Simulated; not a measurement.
Runs of the program on Ti3Nb. The structure is tetragonal, space group I4/mmm (No. 139). The conventional cell has a = 3.955 Å, b = 3.955 Å, c = 8.983 Å, α = 90.00°, β = 90.00°, γ = 90.00°. Nb (site symmetry 4/mmm) has 12 Ti at 2.80 to 2.99 Å as nearest neighbours. Around Ti (site symmetry 4/mmm) lie 4 Nb at 2.80 Å and 8 Ti at 2.99 Å. Ti (site symmetry -4m2) is surrounded by 8 Ti at 2.80 to 2.99 Å and 4 Nb at 2.99 Å. The cell comes from a database or a generator and needn't be the stable form of this composition.

```tsv
level	cutoff (eV)	gap on the mesh (eV)	pressure (GPa)	relaxed volume (Å³/atom)
revPBE	420	none	0.0	17.88
RPBE	420	none	0.0	18.02
r2SCAN	500	none	0.0	17.47
BLYP	420	none	0.0	18.02
PBEsol	420	none	0.0	16.85
LDA	420	none	0.0	(a)
```

Alike in all rows: task relaxation of cell and atoms; potentials or basis built-in PAW; no spin polarisation; cell relaxed; k mesh 9 × 9 × 9; smearing fermi-dirac 0.05 eV.

Question: Estimate the missing entries.

Answer: (a) 16.27.

Caveats: the plane-wave basis is chosen anew once the cell has moved, so the energies of steps on either side of that aren't comparable; the PAW data sets come from PBE, with cores solved anew for the run's functional, which leaves a small shift of forces and pressure.

A k mesh can miss the band edges, and the runs leave out spin-orbit coupling on Nb.

A gap of «none» marks a metal or a gap under the smearing width.

Runs at the PBE level aren't shown here.

Wall times with 4 atoms in the input: revPBE cell relaxation, 32 s; PBEsol cell relaxation, 33 s; LDA cell relaxation, 34 s; RPBE cell relaxation, 35 s; BLYP cell relaxation, 36 s; r2SCAN cell relaxation, 69 s. They ran on 2 threads of Intel Xeon Platinum 8259CL (Skylake/Cascade Lake). This isn't a like-for-like benchmark. The hosts were shared with other jobs. The program was a development build.
